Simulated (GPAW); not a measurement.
BaFeO3:

```
CELL_PARAMETERS angstrom
4.02000 0.00000 0.00000
0.00000 4.02000 0.00000
0.00000 0.00000 4.02000
ATOMIC_POSITIONS crystal
Ba 0.00000 0.00000 0.00000
Fe 0.50000 0.50000 0.50000
O 0.50000 0.00000 0.50000
O 0.00000 0.50000 0.50000
O 0.50000 0.50000 0.00000
```

Base run:

| Property | Result |
| --- | --- |
| Program | GPAW 26.7.0 |
| Functional | PBEsol |
| Potentials or basis | PAW data sets generated in the run's folder for this functional |
| Cutoff | 800 eV |
| Basis | pw |
| k mesh | 6 × 6 × 6 |
| Occupations | fermi-dirac, width 0.05 eV |
| Spin | collinear spin, ferromagnetic start |
| Starting moments | [0.0, 3.0, 0.0, 0.0, 0.0] μB |
| Hubbard terms | Fe d U = 4 eV |

Its results: pressure -5.4 GPa; net moment 4.23 μB per cell; site moments Ba +0.00; Fe +3.90; O +0.05 μB.

The run is repeated on the same cell with these changes: hubbard terms from Fe d U = 4 eV to Fe d U = 1 eV. What comes out?

Pressure -9.0 GPa; net moment 4.05 μB per cell; site moments Ba +0.01; Fe +3.40; O +0.11 μB.

Caveats: a cell with one magnetic atom can't hold antiferromagnetic order, which such compounds often take.

Not every run made on this cell is shown here.

Timing: of two timed runs behind this (PBEsol+U band structure; inputs of 5 atoms), the shorter took 3 min of wall time and the longer 3.9 min, on one thread of Intel Xeon 6975P-C (Granite Rapids). The hosts were shared, so the times are rough.
